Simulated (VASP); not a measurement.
A run of VASP 6.6.1:

Contents of INCAR:

```
SYSTEM = Sn8Ir7
ALGO = Fast
EDIFF = 1E-6
ENCUT = 520
GGA = PE
ISIF = 2
ISMEAR = 1
LASPH = .True.
LCHARG = .False.
LREAL = Auto
LWAVE = .False.
NBANDS = 100
NELM = 100
PREC = Accurate
SIGMA = 0.15
```

File KPOINTS:

```
k-points
0
Gamma
  2 2 3
  0 0 0
```

POSCAR

```
Sn8Ir7
1.0
    7.9909565000     -0.0000000100      0.0000000000
   -3.9954782400      6.9203691000      0.0000000000
    0.0000000000      0.0000000000      5.5776073200
Sn Ir
8 7
Direct
    0.1666478858      0.3331843964      0.2578663067
    0.3441914813      0.1556867832      0.7446477964
    0.1438185770      0.8217899825      0.2458328314
    0.3441824998      0.6882378576      0.7451313371
    0.6780805100      0.3560341900      0.2463934661
    0.8116286958      0.1556941534      0.7444380290
    0.6780897154      0.8217898388      0.2460027968
    0.8333182933      0.6665205196      0.7543205820
    0.0034714676      0.0069314222     -0.0045498004
    0.0014299652      0.0026336746      0.5082347748
    0.0033166964      0.4961913086     -0.0044226850
    0.0015977334      0.4986345309      0.5083287219
    0.4999403512     -0.0002015781      0.3847549454
    0.4930238282      0.4962564793     -0.0043687192
    0.4971245369      0.4985609807      0.5083758747
```

Potentials or basis: VASP PAW PBE potentials, release 64 (Sn_d, Ir).

Command:

```sh
$ cat potpaw_PBE.64/Sn_d/POTCAR potpaw_PBE.64/Ir/POTCAR > POTCAR
$ mpirun -np 1 vasp_std > vasp.out
```

Hardware: 1 thread of Intel(R) Xeon(R) Platinum 8375C CPU @ 2.90GHz (Ice Lake), on a shared host.

Question: How long does it take, and how much memory?

Answer: Wall time 17 min on 1 thread of Intel(R) Xeon(R) Platinum 8375C CPU @ 2.90GHz (Ice Lake), on a shared host, peak memory 0.46 GiB. Counts: scf iterations 16, k points 8.
